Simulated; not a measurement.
# A run on Al2Ru that went wrong

The input below was meant for crystalline Al2Ru, with r2SCAN, plane waves and PAW.

```yaml
crystal:
  lattice:
    - [0.0, 3.9898374997, 4.3915250777]
    - [2.3524746913, 0.0, 4.3915250777]
    - [2.3524746913, 3.9898374997, 0.0]
  atoms:
    - { symbol: Al, position: [0.07906103, 0.42093897, 0.07906103] }
    - { symbol: Al, position: [0.42093897, 0.07906103, 0.42093897] }
    - { symbol: Al, position: [0.17093897, 0.82906103, 0.17093897] }
    - { symbol: Al, position: [0.82906103, 0.17093897, 0.82906103] }
    - { symbol: Ru, position: [0.75, 0.75, 0.75] }
    - { symbol: Ru, position: [0.5, 0.5, 0.5] }
basis:
  ecutwfc: 500
kpoints:
  mp_grid: { grid: [10, 10, 10] }
hamiltonian:
  xc: r2scan
  hubbard: { sites: [{ species: Fe, l: d, u_eff: 4.0 }] }
scf:
  occupations: { method: gaussian, width: 0.01 }
output:
  forces: true
  stress: true
  eigenvalues: true
```

Command:

```bash
dft run input.yaml --threads 1 --pin off --max-ram 2560MiB --backend cpu --events-out ev --progress --plain --runs-dir out
```

Output, shortened:

```text
Error: inconsistent input (hamiltonian.hubbard.sites[].species, crystal.atoms): hamiltonian.hubbard: Fe is not a species of this cell
```

**Question.** Name the fault and the cure.

**Answer.** The fault is a Hubbard U on a species that isn't in the cell. The entry names no atom of the cell. The cure is the entry removed.

The change to the input:

```diff
 hamiltonian:
-  hubbard: { sites: [{ species: Fe, l: d, u_eff: 4.0 }] }
```

With the mended input the run converges and gives a pressure of 0.04 GPa, a largest force of 0.002 eV/Å, a gap on the mesh of 0.17 eV.

Time of the mended run: 81 s on 1 thread of Oxide Virtual Turin-like Processor (Zen 5), on a shared host, peak memory 0.94 GiB.